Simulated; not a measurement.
Here is a calculation.

File input.yaml:

```yaml
crystal:
  lattice:
    - [3.2939890256, 1.9017854506, 2.0235195782]
    - [-3.2939890256, 1.9017854506, 2.0235195782]
    - [0.0, -3.8035709013, 2.0235195782]
  atoms:
    - { symbol: S, position: [0.541004, 0.541004, 0.541004] }
    - { symbol: O, position: [0.991493, 0.991493, 0.991493] }
    - { symbol: C, position: [0.797703, 0.797703, 0.797703] }
kpoints:
  mp_grid: { grid: [7, 7, 7] }
scf:
  occupations: { method: fermi_dirac, width: 0.05 }
hamiltonian:
  xc: pbesol
  pseudopotentials: { kind: all_electron, lapw: { basis_error: 0.002 } }
output:
  forces: true
  stress: true
relax:
  f_tol: 0.005
  max_steps: 60
  cell: { p_target: 10 }
```

Potentials or basis: all-electron LAPW, scalar-relativistic.

Command:

```sh
$ dft run input.yaml --threads 2 --pin off --max-ram 8192MiB --backend cpu --events-out ev --progress --plain --runs-dir out
```

Predict the band gap on the k mesh.

3.49 eV.

Estimate the relaxed cell.

a = 3.459 Å, b = 3.459 Å, c = 3.459 Å, α = 95.58°, β = 95.58°, γ = 95.58°.

Predict the space group after relaxing (to 0.05 Å).

R3m (No. 160).

What does it give for the relaxed volume?

13.59 Å³/atom.

Final structure:
```
CELL_PARAMETERS angstrom
2.56201 1.47918 1.79247
-2.56201 1.47918 1.79247
0.00000 -2.95835 1.79247
ATOMIC_POSITIONS crystal
S 0.51238 0.51238 0.51238
O 0.01748 0.01748 0.01748
C 0.80033 0.80033 0.80033
```

Caveat: the volume moved by over 15 %; an odd mesh through Γ misses points on the zone boundary, where band edges often lie.

Timing: the PBEsol cell relaxation behind this (3 atoms in its input) took 6.9 min (wall time) on 2 threads of Arm Neoverse V1, with a peak memory of 2.3 GiB. The host was shared, and the program was a development build.
